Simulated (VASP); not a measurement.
Ta2Se:

```xyz
6
Lattice="3.3750 0.0000 0.0000 0.0000 3.3750 0.0000 0.0000 0.0000 9.8320" Properties=species:S:1:pos:R:3 pbc="T T T"
Ta    1.6875    0.0000    7.4261
Ta    0.0000    1.6875    2.4059
Ta    1.6875    0.0000    0.7630
Ta    0.0000    1.6875    9.0690
Se    1.6875    0.0000    3.6034
Se    0.0000    1.6875    6.2286
```

- Program: VASP 6.6.1
- Task: relaxation of cell and atoms
- Functional: PBEsol
- Dispersion: D3(BJ)
- Potentials or basis: VASP PAW PBE potentials, release 64 (Ta_pv, Se)
- Cutoff: 600 eV
- k mesh: 10 × 10 × 4
- Occupations: gaussian, width 0.1 eV
- Spin: no spin polarisation

At the start: pressure -7.8 GPa; volume 18.67 Å³/atom.

Problem. Where does the relaxation end?

Solution. Over 16 steps the energy falls by 32.5 meV/atom and the volume is 17.26 Å³/atom (-7.5 %); space group P4/nmm (No. 129, to 0.05 Å).

Step by step:
```csv
step,energy change (eV),largest force (eV/Å),pressure (GPa),volume (Å³)
1,0.0000,0.1800,-7.78,111.99
2,0.4438,1.5420,20.91,97.93
3,-0.1228,0.3505,-0.30,107.32
4,-0.1229,0.3647,-0.06,107.18
5,-0.1356,0.2397,-0.08,106.81
6,-0.1403,0.3595,-0.05,106.38
7,-0.1496,0.2882,-0.12,106.10
8,-0.1692,0.3633,-0.27,105.26
9,-0.1650,0.5528,-0.20,103.56
10,-0.1748,0.4420,-0.28,104.54
11,-0.1869,0.2912,0.12,104.00
12,-0.1931,0.0829,0.75,103.25
13,-0.1940,0.0451,-0.66,103.85
14,-0.1945,0.0336,-0.11,103.61
15,-0.1948,0.0085,-0.05,103.56
16,-0.1949,0.0039,-0.02,103.54
```

Final structure:
```yaml
crystal:
  lattice:
    - [3.33105, 0.00000, 0.00000]
    - [0.00000, 3.33105, 0.00000]
    - [0.00000, 0.00000, 9.33139]
  atoms:
    - { symbol: Ta, position: [0.50000, 0.00000, 0.74398] }
    - { symbol: Ta, position: [0.00000, 0.50000, 0.25602] }
    - { symbol: Ta, position: [0.50000, 0.00000, 0.08030] }
    - { symbol: Ta, position: [0.00000, 0.50000, 0.91970] }
    - { symbol: Se, position: [0.50000, 0.00000, 0.38073] }
    - { symbol: Se, position: [0.00000, 0.50000, 0.61927] }
```

Caveat: the PAW data sets were made with another functional, which shifts forces and pressure a little; pairwise dispersion overbinds metals, which lowers pressure and volume.

The PBEsol+D3(BJ) cell relaxation behind this (6 atoms in its input) took 22 min of wall time on one MPI rank of Intel Xeon 6975P-C (Granite Rapids). Launch command: `mpirun -np 1 vasp_std > vasp.out`. The host was shared with other jobs.
